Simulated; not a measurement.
The system is TlIO3.

```
CELL_PARAMETERS angstrom
3.15079 1.81911 2.65543
-3.15079 1.81911 2.65543
0.00000 -3.63822 2.65543
ATOMIC_POSITIONS crystal
Tl 0.00875 0.00875 0.00875
I 0.50187 0.50187 0.50187
O 0.46190 0.46190 0.90329
O 0.46190 0.90329 0.46190
O 0.90329 0.46190 0.46190
```

The cell comes from a database or a generator and needn't be the stable form of this composition.

Base run:

| Property | Result |
| --- | --- |
| Program | unnamed code |
| Functional | r2SCAN |
| Potentials or basis | built-in PAW |
| Cutoff | 500 eV (not typed: the program's choice for these potentials) |
| k mesh | 6 × 6 × 6 |
| Occupations | fermi-dirac, width 0.05 eV |
| Spin | no spin polarisation |

Its results: band gap on the k mesh 3.10 eV, direct; pressure 0.5 GPa; largest force 0.041 eV/Å.

Problem. The run is repeated on the same cell with these changes: functional from r2SCAN to LDA; cutoff from 500 eV (not typed: the program's choice for these potentials) to 420 eV (not typed: the program's choice for these potentials). What comes out?

Solution. Band gap on the k mesh 2.71 eV, direct; pressure -2.4 GPa; largest force 0.435 eV/Å.

r2SCAN gives the wider gap, since meta-GGAs in the generalised Kohn-Sham scheme recover part of the derivative discontinuity.

Caveats: spin-orbit coupling is left out, which as a rule narrows the gap of such compounds by several tenths of an eV; the PAW data sets come from PBE, with cores solved anew for the run's functional, which leaves a small shift of forces and pressure; the density of states is complete only up to the lowest level of the last band computed.

A k mesh can miss the band edges.

Of two timed runs behind this (inputs of 5 atoms), the shorter took 18 s of wall time and the longer 40 s, on 2 threads of Arm Neoverse V1. Launch command: `dft run input.yaml --threads 2 --pin off --max-ram 5632MiB --backend cpu --events-out ev --progress --plain --runs-dir out`. The hosts were shared, and the program was a development build.
